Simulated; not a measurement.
BaFeO3:

```
Ba Fe O
1.0
     4.02000    0.00000    0.00000
     0.00000    4.02000    0.00000
     0.00000    0.00000    4.02000
Ba Fe O
1 1 3
Direct
  0.00000 0.00000 0.00000
  0.50000 0.50000 0.50000
  0.50000 0.00000 0.50000
  0.00000 0.50000 0.50000
  0.50000 0.50000 0.00000
```

Base run:

```yaml
Program: an electronic-structure code
Functional: BLYP
Potentials_or_basis: built-in PAW
Cutoff: 420 eV
Density_cutoff: 1680 eV
k_mesh: 7 × 7 × 7
Occupations: fermi-dirac, width 0.05 eV
Spin: collinear spin, ferromagnetic start
Starting_moments: "[0.0, 3.0, 0.0, 0.0, 0.0] μB"
```

Its results: band gap on the k mesh none (metal or under the smearing width); pressure -0.6 GPa; net moment 3.84 μB per cell; site moments Ba +0.01; Fe +2.96; O +0.19 μB.

Task: The run is repeated on the same cell with these changes: functional from BLYP to LDA; occupations from fermi-dirac, width 0.05 eV to gaussian, width 0.02 eV. What comes out?

Result: Band gap on the k mesh none (metal or under the smearing width); pressure -17.2 GPa; net moment 3.85 μB per cell; site moments Ba +0.01; Fe +2.92; O +0.20 μB.

Caveats: a cell with one magnetic atom can't hold antiferromagnetic order, which such compounds often take; semilocal functionals often make such compounds metallic where correlation or magnetic order opens a gap, which also shifts bond lengths; the PAW data sets come from PBE, with cores solved anew for the run's functional, which leaves a small shift of forces and pressure; the potentials were made for another functional, which shifts forces and pressure (some runs); so large a pressure means that the cell lies far from this level's equilibrium, or that cutoff or potentials fall short (some runs).

Not every run made on this cell is shown here.

Wall-clock times with 5 atoms in the input: LDA single point, 2.6 s; BLYP band structure, 8 s. They ran on 2 threads of Intel Xeon Platinum 8488C (Sapphire Rapids). Launch command: `dft run input.yaml --threads 2 --pin off --max-ram 5632MiB --backend cpu --events-out ev --progress --plain --runs-dir out`. The times give a sense of scale, and aren't a controlled comparison. The hosts were shared, and the program was a development build.
